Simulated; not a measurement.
Runs of the program on MgSe. The structure is cubic, space group Fm-3m (No. 225). Conventional cell: a = 5.451 Å, b = 5.451 Å, c = 5.451 Å, α = 90.00°, β = 90.00°, γ = 90.00°. Se (site symmetry m-3m) is surrounded by 6 Mg at 2.73 Å. Mg (site symmetry m-3m) is surrounded by 6 Se at 2.73 Å.

```csv
task,level,spin,cell,k mesh,points for each segment of the path,gap on the mesh (eV),pressure (GPa),relaxed volume (Å³/atom)
relaxation of cell and atoms,RPBE,off,relaxed,8 × 8 × 8,-,1.86,0.0,21.52
band structure,RPBE,off,as given,8 × 8 × 8,14,1.96,(c),-
band structure,BLYP,off,as given,8 × 8 × 8,14,1.88,(b),-
relaxation of cell and atoms,revPBE,off,relaxed,8 × 8 × 8,-,1.85,0.0,(a)
relaxation of cell and atoms,PBEsol,off,relaxed,8 × 8 × 8,-,1.77,0.0,20.25
band structure,revPBE,off,as given,8 × 8 × 8,14,1.94,3.5,-
band structure,PBEsol,off,as given,8 × 8 × 8,14,1.77,0.0,-
band structure,PBEsol,"SOC, no magnetisation",as given,6 × 6 × 6,14,1.63,0.0,-
```

Alike in all rows: potentials or basis built-in PAW; cutoff (eV) 420; smearing fermi-dirac 0.05 eV.

Q: Estimate the missing entries.

A: (a) 21.39; (b) 4.5; (c) 3.9.

Caveats: the PAW data sets come from PBE, with cores solved anew for the run's functional, which leaves a small shift of forces and pressure; the plane-wave basis is chosen anew once the cell has moved, so the energies of steps on either side of that aren't comparable (some runs).

A k mesh can miss the band edges, and rows without SOC leave out spin-orbit coupling on Se.

Runs at the PBE level aren't shown here.

Run times: 8 timed runs behind this (inputs of 2 atoms) needed 1.9 to 17 s of wall time each (median 2.4 s), on 2 threads of Arm Neoverse V1. For example: PBEsol cell relaxation, 1.9 s; RPBE band structure, 1.9 s; revPBE band structure, 2.2 s; BLYP band structure, 2.5 s; revPBE cell relaxation, 4.8 s; PBEsol band structure with spin-orbit coupling, 17 s. Each time covers all that its run computed. The hosts were shared with other jobs. The program was a development build.
